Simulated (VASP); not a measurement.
Runs of VASP 6.6.1 on SbAs. The structure is trigonal, space group R3m (No. 160). The conventional cell has a = 4.065 Å, b = 4.065 Å, c = 11.150 Å, α = 90.00°, β = 90.00°, γ = 120.00°. Around Sb (site symmetry 3m) lie 3 As at 2.73 Å. Around As (site symmetry 3m) lie 3 Sb at 2.73 Å. The cell is a database's computed one.

```csv
cell,gap on the mesh (eV),pressure (GPa),largest force (eV/Å)
"R3m, 26.6 Å³/atom",0.15,0.9,(c)
"R3m, 27.4 Å³/atom",0.14,(a),0.10
"R3m, 25.8 Å³/atom",0.16,3.0,0.27
"R3m, 28.19 Å³/atom",0.13,(b),0.25
```

Alike in all rows: task single point; level PBE; potentials or basis VASP PAW PBE potentials, release 64 (Sb, As); no spin polarisation; k mesh 5 × 5 × 5; cutoff (eV) 520; smearing gaussian 0.01 eV.

Problem. Fill in the values left out.

Solution. (a) -0.9; (b) -2.4; (c) 0.08.

Caveats: spin-orbit coupling is left out, which moves the levels of the heavy elements; an odd mesh through Γ misses points on the zone boundary, where band edges often lie.

A k mesh can miss the band edges, and the runs leave out spin-orbit coupling on As, Sb.

Time and hardware: 4 timed runs behind this (PBE single point; inputs of 2 atoms) needed 11 to 17 s of wall time each, on one MPI rank of Intel Xeon Platinum 8559C (Emerald Rapids). Launch command: `mpirun -np 1 vasp_std > vasp.out`. The hosts were shared with other jobs, which can slow a run.
